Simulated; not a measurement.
**TiCo: the effect of functional**

TiCo:

```
CELL_PARAMETERS angstrom
3.02541 0.00000 0.00000
0.00000 3.02541 0.00000
0.00000 0.00000 3.02541
ATOMIC_POSITIONS crystal
Co 0.50000 0.50000 0.50000
Ti 0.00000 0.00000 0.00000
```

The cell comes from a database or a generator and needn't be the stable form of this composition.

The cell isn't the ideal one: volume scaled by 1.04.

Alike in all runs:

* Program: an electronic-structure code
* Task: single point
* Potentials or basis: all-electron LAPW, scalar-relativistic
* Cutoff: 271 eV (chosen from the basis error)
* Basis error allowed: 0.001 eV/atom
* k mesh: 9 × 9 × 9
* Occupations: fermi-dirac, width 0.05 eV
* Spin: collinear spin, ferromagnetic start
* Starting moments: [2.0, 1.0] μB

Problem. One run gave: pressure -5.1 GPa; moment 0.87 μB. Which functional did it use?
A. r2SCAN
B. PBEsol
C. LDA

Solution. A.

```tsv
functional	pressure (GPa)	moment (μB)
LDA	-19.8	0.53
PBEsol	-13.3	0.82
r2SCAN	-5.1	0.87
```

Caveats: the starting moments weren't kept (some runs).

Wall time of the runs with 2 atoms in the input: LDA single point, 4 s; PBEsol single point, 4.1 s; r2SCAN single point, 11 s. They ran on 2 threads of AMD EPYC 9R45 (Zen 5). This isn't a like-for-like benchmark. The hosts were shared, and the program was a development build.
